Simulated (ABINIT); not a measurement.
# CdTe (F-43m) in ABINIT: a series of runs, part 2 of 2

ABINIT 10.8.3 (patched build).

## Step 3: Equation of state, PBE

run.abi

```
# Datasets: one volume each
ndtset 7
getwfk -1
scalecart1 3*0.9795861087
scalecart2 3*0.9864848297
scalecart3 3*0.9932883884
scalecart4 3*1.0000000000
scalecart5 3*1.0066227096
scalecart6 3*1.0131594038
scalecart7 3*1.0196128224

# Pseudopotentials
pp_dirpath "./"
pseudos "Te.GGA_PBE-JTH.xml, Cd.GGA_PBE-JTH.xml"

# Structure
acell 4.5325544674 4.5325544674 4.5325544674 Angstrom
rprim
     0.0000000000     0.7071067812     0.7071067812
     0.7071067812     0.0000000000     0.7071067812
     0.7071067812     0.7071067812     0.0000000000
ntypat 2
znucl 52 48
natom 2
typat 1 2
xred
     0.7500000000     0.7500000000     0.7500000000
     0.0000000000     0.0000000000     0.0000000000

# Plane-wave basis
ecut 462.593566 eV
pawecutdg 34.0

# k points
kptopt 1
ngkpt 7 7 7
nshiftk 1
shiftk 0.0 0.0 0.0

# Exchange and correlation
ixc 11

# Bands and occupations
nband 13
occopt 3
tsmear 0.05 eV

# SCF cycle
nstep 100
tolvrs 1.0e-9

# Output
iomode 3
prtwf 1
prtden 0
prteig 0
prtebands 0
```

Potentials or basis: JTH PAW PBE v2.0.

On the command line:

```console
> abinit run.abi > log 2>&1
```

The run converged. Its results:

* Equilibrium volume: 36.29 Å³/atom (rough: see the caveat)
* Bulk modulus: 36 GPa (rough)

Energy against volume, from the lowest point:
| volume (Å³/atom) | energy (meV/atom) |
| --- | --- |
| 30.947 | 111.99 |
| 31.605 | 81.10 |
| 32.263 | 55.67 |
| 32.922 | 35.37 |
| 33.580 | 19.76 |
| 34.239 | 7.92 |
| 34.897 | 0.00 |

Caveat: the cutoff is too short for stress, so the log's stress isn't used; pressures at fixed basis lie under the slope of the energies; the minimum lies near or beyond the end of the volumes run. The run has no spin-orbit coupling, so splittings on Te are missing.

## Step 4: Band structure, LDA, spin-orbit coupling, no magnetisation

run.abi

```
# Datasets: ground state, then fixed potential
ndtset 2

# Pseudopotentials
pp_dirpath "./"
pseudos "Te.hgh, Cd.hgh"

# Structure
acell 3*1.0
rprim
     0.0000000000     6.0565722294     6.0565722294
     6.0565722294     0.0000000000     6.0565722294
     6.0565722294     6.0565722294     0.0000000000
ntypat 2
znucl 52 48
natom 2
typat 1 2
xcart
     4.8075000000     4.8075000000     4.8075000000
     0.0000000000     0.0000000000     0.0000000000 Angstrom

# Plane-wave basis
ecut 435.382180 eV

# Exchange and correlation
ixc 7

# Bands and occupations
occopt 3
tsmear 0.00183747

# Spin
nspinor 2
nspden 1
so_psp 2*1

# SCF cycle
nstep 100

# Output
iomode 3
prtwf 0
prteig 0
prtebands 0
enunit 1
prtden1 1

# Dataset 1
kptopt1 1
ngkpt1 7 7 7
nshiftk1 1
shiftk1 0.0 0.0 0.0
nband1 16
tolvrs1 1.0e-10

# Dataset 2: bands along G-X-W-K-G-L-U-W-L-K
iscf2 -2
getden2 1
nband2 24
nbdbuf2 2
tolwfr2 1.0e-12
kptopt2 -9
ndivsm2 6
prteig2 1
kptbounds2
     0.0000000000     0.0000000000     0.0000000000
     0.5000000000     0.0000000000     0.5000000000
     0.5000000000     0.2500000000     0.7500000000
     0.3750000000     0.3750000000     0.7500000000
     0.0000000000     0.0000000000     0.0000000000
     0.5000000000     0.5000000000     0.5000000000
     0.6250000000     0.2500000000     0.6250000000
     0.5000000000     0.2500000000     0.7500000000
     0.5000000000     0.5000000000     0.5000000000
     0.3750000000     0.3750000000     0.7500000000
```

Potentials or basis: HGH LDA.

On the command line:

```console
> abinit run.abi > log 2>&1
```

Results (log left out):

```yaml
Free_energy: -253.8445 eV
Band_gap_on_the_k_mesh: 0.88 eV, direct
Valence_electrons_inside_the_program's_atomic_spheres: Te 2.18; Cd 0.39
```

Levels at the corners of the path, in eV from the valence-band top:
```csv
point,band 4,band 5,band 6,band 7,band 8,band 9,band 10,band 11,band 12,band 13
Γ,-0.95,0.00,0.00,0.00,0.00,0.88,0.88,4.34,4.34,4.70
X,-4.65,-2.28,-2.28,-1.93,-1.93,2.37,2.37,2.56,2.56,8.88
W,-4.30,-2.99,-2.50,-2.40,-2.40,4.19,4.53,4.64,4.66,5.52
K,-4.37,-3.06,-2.75,-1.80,-1.75,2.75,2.78,4.47,4.67,7.36
Γ,-0.95,0.00,0.00,0.00,0.00,0.88,0.88,4.34,4.34,4.70
L,-4.72,-1.34,-1.34,-0.75,-0.75,1.82,1.82,5.04,5.04,5.19
U,-4.37,-3.06,-2.75,-1.80,-1.75,2.75,2.78,4.47,4.67,7.36
W,-4.30,-2.99,-2.50,-2.40,-2.40,4.19,4.53,4.64,4.66,5.52
L,-4.72,-1.34,-1.34,-0.75,-0.75,1.82,1.82,5.04,5.04,5.19
K,-4.37,-3.06,-2.75,-1.80,-1.75,2.75,2.78,4.47,4.67,7.36
```

Caveat: the cutoff is too short for stress, so the log's stress isn't used; HGH potentials are hard and often keep d shells in the core, so these values are rough. As with any semilocal functional, this LDA gap is likely too small.

## Step 5: Equation of state, RPBE

run.abi

```
# Datasets: one volume each
ndtset 7
getwfk -1
scalecart1 3*0.9795861087
scalecart2 3*0.9864848297
scalecart3 3*0.9932883884
scalecart4 3*1.0000000000
scalecart5 3*1.0066227096
scalecart6 3*1.0131594038
scalecart7 3*1.0196128224

# Pseudopotentials
pp_dirpath "./"
pseudos "Te.GGA_PBE-JTH.xml, Cd.GGA_PBE-JTH.xml"

# Structure
acell 8.5652865883 8.5652865883 8.5652865883
rprim
     0.0000000000     0.7071067812     0.7071067812
     0.7071067812     0.0000000000     0.7071067812
     0.7071067812     0.7071067812     0.0000000000
ntypat 2
znucl 52 48
natom 2
typat 1 2
xred
     0.7500000000     0.7500000000     0.7500000000
     0.0000000000     0.0000000000     0.0000000000

# Plane-wave basis
ecut 17.0
pawecutdg 34.0

# k points
kptopt 1
ngkpt 7 7 7
nshiftk 1
shiftk 0.0 0.0 0.0

# Exchange and correlation
ixc 15

# Bands and occupations
nband 13
occopt 3
tsmear 0.00183747

# SCF cycle
nstep 100
tolvrs 1.0e-9

# Output
iomode 3
prtwf 1
prtden 0
prteig 0
prtebands 0
```

Potentials or basis: JTH PAW PBE v2.0.

On the command line:

```console
> abinit run.abi > log 2>&1
```

The run converged. Its results:

```
Equilibrium volume : 37.92 Å³/atom (rough: see the caveat)
Bulk modulus       : 31 GPa (rough)
```

Energy against volume, from the lowest point:
| volume (Å³/atom) | energy (meV/atom) |
| --- | --- |
| 30.947 | 154.69 |
| 31.605 | 116.18 |
| 32.263 | 83.35 |
| 32.922 | 55.85 |
| 33.580 | 33.22 |
| 34.239 | 14.56 |
| 34.897 | 0.00 |

Caveat: the cutoff is too short for stress, so the log's stress isn't used; pressures at fixed basis lie under the slope of the energies; the minimum lies near or beyond the end of the volumes run; the PAW data sets were made with another functional, which shifts forces and pressure a little. The run has no spin-orbit coupling, so splittings on Te are missing.

## Step 6: Band structure, TB-mBJ

run.abi

```
# Datasets: ground state, then fixed potential
ndtset 2

# Pseudopotentials
pp_dirpath "./"
pseudos "Te.hgh, Cd.hgh"

# Structure
acell 3*1.0 Angstrom
rprim
     0.0000000000     3.2050000000     3.2050000000
     3.2050000000     0.0000000000     3.2050000000
     3.2050000000     3.2050000000     0.0000000000
ntypat 2
znucl 52 48
natom 2
typat 1 2
xcart
     9.0848583441     9.0848583441     9.0848583441
     0.0000000000     0.0000000000     0.0000000000

# Plane-wave basis
ecut 517.016339 eV

# Exchange and correlation
ixc -208012
usekden 1

# Bands and occupations
occopt 3
tsmear 0.05 eV

# SCF cycle
nstep 100
diemix 0.3
optforces 0
optstress 0

# Output
iomode 3
prtwf 0
prteig 0
prtebands 0
enunit 1
prtden1 1
prtkden1 1

# Dataset 1
kptopt1 1
ngkpt1 7 7 7
nshiftk1 1
shiftk1 0.0 0.0 0.0
nband1 8
tolvrs1 1.0e-9

# Dataset 2: bands along G-X-W-K-G-L-U-W-L-K
iscf2 -2
getden2 1
getkden2 1
nband2 12
nbdbuf2 2
tolwfr2 1.0e-12
kptopt2 -9
ndivsm2 6
prteig2 1
prtvol2 -3
kptbounds2
     0.0000000000     0.0000000000     0.0000000000
     0.5000000000     0.0000000000     0.5000000000
     0.5000000000     0.2500000000     0.7500000000
     0.3750000000     0.3750000000     0.7500000000
     0.0000000000     0.0000000000     0.0000000000
     0.5000000000     0.5000000000     0.5000000000
     0.6250000000     0.2500000000     0.6250000000
     0.5000000000     0.2500000000     0.7500000000
     0.5000000000     0.5000000000     0.5000000000
     0.3750000000     0.3750000000     0.7500000000
```

Potentials or basis: HGH LDA.

On the command line:

```console
> abinit run.abi > log 2>&1
```

It converged, with:

| Item | Value |
| --- | --- |
| Band gap on the k mesh | 2.33 eV, direct |
| Band gap along the path | 2.33 eV, direct |
| Valence electrons inside the program's atomic spheres | Te 2.17; Cd 0.33 |

Levels at the corners of the path, in eV from the valence-band top:
```tsv
point	band 1	band 2	band 3	band 4	band 5	band 6	band 7	band 8	band 9
Γ	-10.80	0.00	0.00	0.00	2.33	5.48	5.48	5.48	9.17
X	-9.74	-3.92	-1.65	-1.65	3.55	3.65	10.34	10.55	10.55
W	-9.72	-3.73	-2.15	-1.92	5.47	5.54	6.76	7.11	10.99
K	-9.75	-3.77	-2.32	-1.37	3.90	5.59	8.41	8.60	9.05
Γ	-10.80	0.00	0.00	0.00	2.33	5.48	5.48	5.48	9.17
L	-10.02	-4.00	-0.68	-0.68	3.06	6.04	6.04	8.48	10.25
U	-9.75	-3.77	-2.32	-1.37	3.90	5.59	8.41	8.60	9.05
W	-9.72	-3.73	-2.15	-1.92	5.47	5.54	6.76	7.11	10.99
L	-10.02	-4.00	-0.68	-0.68	3.06	6.04	6.04	8.48	10.25
K	-9.75	-3.77	-2.32	-1.37	3.90	5.59	8.41	8.60	9.05
```

Caveat: the constant c of TB-mBJ comes from the pseudo density here, which moves gaps by up to 0.3 eV between sets of potentials; the potentials were made for another functional, which shifts forces and pressure; spin-orbit coupling is left out, which moves the levels of the heavy elements; HGH potentials are hard and often keep d shells in the core, so these values are rough.

## Step 7: How close it comes

Step 2. Against the measured bulk modulus of CdTe, 42 GPa (powder; quoted in “Multiscale insight into the Cd1-xZnxTe vibrational-mechanical properties -- High-pressure experiments and ab initio calculations”, 2023, arxiv:2306.14539), the calculated 38 GPa is off by -9.9 %. The fit is for a static lattice scaled at fixed shape and fixed fractional positions.
